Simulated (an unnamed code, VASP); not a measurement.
**Two plane-wave programs on YHO**

Contents of INCAR:

```
SYSTEM = YHO
PREC = Accurate ; ENCUT = 520
EDIFF = 1E-7 ; ISMEAR = 0
SIGMA = 0.02 ; LREAL = .False.
LASPH = .True. ; NELM = 100
ALGO = Normal ; ISIF = 2
LWAVE = .False. ; LCHARG = .False.
GGA = PS ; NBANDS = 16
```

Contents of KPOINTS:

```
regular mesh
0
Gamma
  9 9 8
  0 0 0
```

POSCAR

```
YHO
1.0
    3.4169642888      0.0000000000      0.0000000000
   -1.7084821444      2.9591778779      0.0000000000
    0.0000000000      0.0000000000      3.4301933313
Y H O
1 1 1
Direct
    0.0000000000      0.0000000000      0.0000000000
    0.3333333300      0.6666666700      0.0000000000
    0.6666666700      0.3333333300      0.5000000000
```

Input for the unnamed code:

```yaml
crystal:
  lattice:
    - [3.4169642888, 0.0, 0.0]
    - [-1.7084821444, 2.9591778779, 0.0]
    - [0.0, 0.0, 3.4301933313]
  atoms:
    - { symbol: "Y", position: [0.0, 0.0, 0.0] }
    - { symbol: H, position: [0.33333333, 0.66666667, 0.0] }
    - { symbol: O, position: [0.66666667, 0.33333333, 0.5] }
basis:
  ecutwfc: 420
kpoints:
  mp_grid: { grid: [9, 9, 8] }
hamiltonian:
  xc: pbesol
scf:
  occupations: { method: gaussian, width: 0.02 }
output:
  forces: true
  stress: true
  eigenvalues: true
```

Alike in both runs: task single point; functional PBEsol; k mesh 9 × 9 × 8; occupations gaussian, width 0.02 eV; no spin polarisation.

|  | VASP | unnamed code |
| --- | --- | --- |
| version | VASP 6.6.1 | unnamed code |
| potentials or method | VASP PAW PBE potentials, release 64 (Y_sv, H, O) | scalar-relativistic, plane waves, PAW |
| plane-wave cutoff (eV) | 520 | 420 |
| valence electrons in the cell | 18 | 18 |

The unnamed code gave:

| Item | Value |
| --- | --- |
| gap on the k mesh at the Fermi level (eV) | 2.50 |
| least direct gap on the mesh (eV) | 3.70 |
| pressure (GPa) | -9.4 |
| largest component of the traceless stress (GPa) | 14.20 |

Problem. Which values does VASP return?

Solution. gap on the k mesh at the Fermi level (eV): 2.50; least direct gap on the mesh (eV): 3.69; pressure (GPa): -9.5; largest component of the traceless stress (GPa): 14.18.

Caveats: the PAW data sets were made with another functional, which shifts forces and pressure a little (VASP); an odd mesh through Γ misses points on the zone boundary, where band edges often lie.
